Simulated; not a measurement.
SnTe: the effect of functional

SnTe:

```
Te Sn
1.0
     0.00000    3.65867    3.65867
     3.65867    0.00000    3.65867
     3.65867    3.65867    0.00000
Te Sn
1 1
Direct
  0.25000 0.25000 0.25000
  0.00000 0.00000 0.00000
```

Measurements of this composition are mostly on another form, of space group No. 225.

The cell isn't the ideal one: volume scaled by 1.04.

Alike in all runs:

* Program: an electronic-structure code
* Task: single point
* Potentials or basis: all-electron LAPW, scalar-relativistic
* Basis error allowed: 0.001 eV/atom
* k mesh: 7 × 7 × 7
* Occupations: fermi-dirac, width 0.05 eV
* Spin: no spin polarisation

| functional | cutoff | gap on the mesh (eV) | pressure (GPa) |
| --- | --- | --- | --- |
| LDA | 183 eV (chosen from the basis error) | 0.34 | -2.9 |
| PBEsol | 182 eV (chosen from the basis error) | 0.37 | -2.2 |
| r2SCAN | 182 eV (chosen from the basis error) | ? | ? |

Question: What does the run with functional r2SCAN give?

Answer: gap on the mesh 0.50 eV; pressure -1.5 GPa.

Caveats: spin-orbit coupling is left out, which moves the levels of the heavy elements; an odd mesh through Γ misses points on the zone boundary, where band edges often lie.

Wall-clock times with 2 atoms in the input: PBEsol single point, 9.2 s; LDA single point, 11 s; r2SCAN single point, 14 s. They ran on one thread of Intel Xeon Platinum 8375C (Ice Lake). The times give a sense of scale, and aren't a controlled comparison. The hosts were shared, and the program was a development build.
